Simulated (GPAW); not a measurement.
Runs of GPAW 26.7.0 on CdS (Hawleyite). It takes space group F-43m (No. 216, cubic). Conventional cell: a = 5.833 Å, b = 5.833 Å, c = 5.833 Å, α = 90.00°, β = 90.00°, γ = 90.00°. Cd (site symmetry -43m) has 4 S at 2.53 Å as nearest neighbours. S (site symmetry -43m) is surrounded by 4 Cd at 2.53 Å. 

```tsv
task	level	potentials or basis	spin	cell	k mesh	band path	band points	spin axis theta (degrees)	spin axis phi (degrees)	soc after scf	gap on the mesh (eV)	pressure (GPa)
band structure	PBEsol	PAW data sets generated in the run's folder for this functional, pw	SOC, no magnetisation	as given	6 × 6 × 6	GXWKGLUWLK,UX	80	54.7	45	second variation	0.97	-0.5
band structure	revPBE	the program's PAW data sets (release 1.2.1) made for this functional, pw	off	as given	8 × 8 × 8	GXWKGLUWLK,UX	100	-	-	-	(b)	(c)
band structure	BLYP	PAW data sets generated in the run's folder for this functional, pw	off	as given	8 × 8 × 8	GXWKGLUWLK,UX	60	-	-	-	1.08	5.9
relaxation of cell and atoms	revPBE	the program's PAW data sets (release 1.2.1) made for this functional, pw	off	relaxed to -2 GPa	8 × 8 × 8	-	-	-	-	-	1.01	-2.0
relaxation of cell and atoms	LDA	the program's PAW data sets (release 1.2.1) made for this functional, pw	off	relaxed	8 × 8 × 8	-	-	-	-	-	(a)	0.0
```

Alike in all rows: cutoff (eV) 600; smearing fermi-dirac 0.05 eV.

**Question.** Estimate the missing entries.

**Answer.** (a) 0.93; (b) 1.26; (c) 4.2.

Caveats: the real-space grid changes only in steps as the cell moves (some runs); spin-orbit coupling was added after a scalar SCF, so levels and gaps hold it while energy, forces, pressure and moments don't (some runs); this program's spin-orbit splittings come out too wide for heavy elements (some runs).

A k mesh can miss the band edges, and rows without SOC leave out spin-orbit coupling on Cd.

Wall-clock times with 2 atoms in the input: BLYP band structure, 48 s; PBEsol band structure, 48 s; LDA cell relaxation, 55 s; revPBE band structure, 61 s; revPBE cell relaxation, 75 s. They ran on one thread of Arm Neoverse V1. This isn't a like-for-like benchmark. The hosts were shared with other jobs, which can slow a run.
